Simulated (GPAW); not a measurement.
Crystal: EuSe.

```xyz
2
Lattice="0.0000 3.0955 3.0955 3.0955 0.0000 3.0955 3.0955 3.0955 0.0000" Properties=species:S:1:pos:R:3 pbc="T T T"
Eu    0.0000    0.0000    0.0000
Se    3.0955    3.0955    3.0955
```

- Program: GPAW 26.7.0
- Task: single point
- Functional: PBE
- Potentials or basis: GPAW PAW data sets (gpaw-data 1.2.1)
- Cutoff: 800 eV
- Basis: pw
- k mesh: 8 × 8 × 8
- Occupations: fermi-dirac, width 0.05 eV
- Spin: collinear spin, ferromagnetic start
- Starting moments: [7.0, 0.0] μB

On this cell: pressure -1.6 GPa; largest force zero by symmetry; net moment 6.99 μB per cell; site moments Eu +6.64; Se -0.05 μB; band gap on the k mesh none (metal or under the smearing width).

The same run follows on a disturbed copy (atoms moved at random, drawn with an rms of 0.05 Å):

```
Eu Se
1.0
     0.00000    3.09550    3.09550
     3.09550    0.00000    3.09550
     3.09550    3.09550    0.00000
Eu Se
1 1
Direct
  0.01112 0.99827 0.99498
  0.50271 0.49315 0.50386
```

Task: What changes?

Result: The energy (extrapolated to zero smearing) moves by +1.3 meV/atom; pressure -1.5 GPa; largest force 0.124 eV/Å; net moment 6.99 μB per cell; site moments Eu +6.64; Se -0.05 μB; band gap on the k mesh none (metal or under the smearing width).

Forces on the atoms (eV/Å):
```
Eu   0.033  0.004 -0.119
Se  -0.033 -0.004  0.119
```

Stress tensor (GPa, compression positive):
```
-1.57  0.00  0.00
 0.00 -1.58  0.00
 0.00  0.00 -1.49
```

Caveats: one-centre terms of the f shell are cut off; spin-orbit coupling is left out, which moves the levels of the heavy elements; a cell with one magnetic atom can't hold antiferromagnetic order, which such compounds often take; without U or exact exchange the f levels are misplaced, which can close gaps and shift moments and volumes.

Of two timed runs behind this (PBE single point; inputs of 2 atoms), the shorter took 2.4 min of wall time and the longer 20 min, on one thread of Arm Neoverse V1. The hosts were shared, so the times are rough.
